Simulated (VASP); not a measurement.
Crystal: BPO4.

```xyz
6
Lattice="-2.1660 2.1660 3.3200 2.1660 -2.1660 3.3200 2.1660 2.1660 -3.3200" Properties=species:S:1:pos:R:3 pbc="T T T"
P     0.0000    0.0000    0.0000
O     3.2057    0.5978   -0.8698
O     1.5682    1.0397    4.1898
O    -1.0397    1.5682    2.4502
O     0.5978    1.1263    0.8698
B     0.0000    2.1660    1.6600
```

* Program: VASP 6.6.1
* Task: relaxation of cell and atoms
* Functional: PBEsol
* Potentials or basis: VASP PAW PBE potentials, release 64 (P, O, B)
* Cutoff: 600 eV
* k mesh: 9 × 9 × 9
* Occupations: fermi-dirac, width 0.05 eV
* Spin: no spin polarisation

At the start: pressure 4.2 GPa; volume 10.38 Å³/atom.

Q: How do energy, volume and symmetry change on relaxing?

A: Over 12 steps the energy falls by 13.1 meV/atom and the volume is 10.60 Å³/atom (+2.1 %); space group I-4 (No. 82, to 0.05 Å).

Step by step:
```tsv
step	energy change (eV)	largest force (eV/Å)	pressure (GPa)	volume (Å³)
1	0.0000	1.3745	4.15	62.30
2	0.1856	2.8408	-0.67	64.76
3	-0.0697	0.2716	1.81	63.11
4	-0.0697	0.2560	1.83	63.10
5	-0.0693	0.3099	-2.59	64.17
6	-0.0750	0.1409	-0.43	63.62
7	-0.0776	0.0689	-0.20	63.61
8	-0.0783	0.0420	-0.05	63.60
9	-0.0783	0.0429	-0.03	63.60
10	-0.0782	0.0666	0.06	63.58
11	-0.0783	0.0226	0.02	63.59
12	-0.0784	0.0075	0.14	63.59
```

Final structure:
```yaml
crystal:
  lattice:
    - [-2.18241, 2.18241, 3.33795]
    - [2.18241, -2.18241, 3.33795]
    - [2.18241, 2.18241, -3.33795]
  atoms:
    - { symbol: P, position: [0.00000, 0.00000, 0.00000] }
    - { symbol: O, position: [0.01189, 0.61389, 0.87962] }
    - { symbol: O, position: [0.86772, 0.98811, 0.60200] }
    - { symbol: O, position: [0.73428, 0.13228, 0.12039] }
    - { symbol: O, position: [0.38611, 0.26572, 0.39800] }
    - { symbol: B, position: [0.75000, 0.25000, 0.50000] }
```

Caveat: the PAW data sets were made with another functional, which shifts forces and pressure a little.

The PBEsol cell relaxation behind this (6 atoms in its input) took 6.9 min of wall time on one MPI rank of Intel Xeon 6975P-C (Granite Rapids). Command: `mpirun -np 1 vasp_std > vasp.out`. The host was shared with other jobs.
